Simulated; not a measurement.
# Two runs on TiRu

The cell is COD entry 1527977, as deposited and not checked against the literature; nothing was relaxed.

First run: DFT, PBE, all-electron LAPW, scalar-relativistic.

Command: `dft run input.yaml --threads 1 --pin off --max-ram 2048MiB --backend cpu --events-out ev --progress --plain --runs-dir out` The run took 28 s on 1 thread of Arm Neoverse V1 (shared host), peak memory 0.47 GiB.

```yaml
crystal:
  lattice:
    - [3.067, 0.0, 0.0]
    - [0.0, 3.067, 0.0]
    - [0.0, 0.0, 3.067]
  atoms:
    - { symbol: Ti, position: [0.5, 0.5, 0.5] }
    - { symbol: Ru, position: [0.0, 0.0, 0.0] }
kpoints:
  mp_grid: { grid: [12, 12, 12] }
scf:
  occupations: { method: fermi_dirac, width: 0.05 }
hamiltonian:
  xc: pbe
  pseudopotentials:
    kind: all_electron
    lapw: { basis_error: 0.0005 }
    nuclear_model: point
output:
  forces: true
  stress: true
  eigenvalues: true
```

Result: converged; pressure 3.09 GPa; no gap on the k mesh; 10 SCF iterations.

A second input differs as follows:

```diff
@@ -11,4 +11,6 @@
 scf:
   occupations: { method: fermi_dirac, width: 0.05 }
+  convergence: { dr2_threshold: 1.0e-14 }
+  max_iter: 80
 hamiltonian:
   xc: pbe
```

Task: Does the change harm the result?

Result: Not here: the run converged; energy at zero smearing 0.0 meV/atom from the first run; pressure 3.09 GPa; no gap on the k mesh; 17 SCF iterations, so the odd setting did no harm in this case.
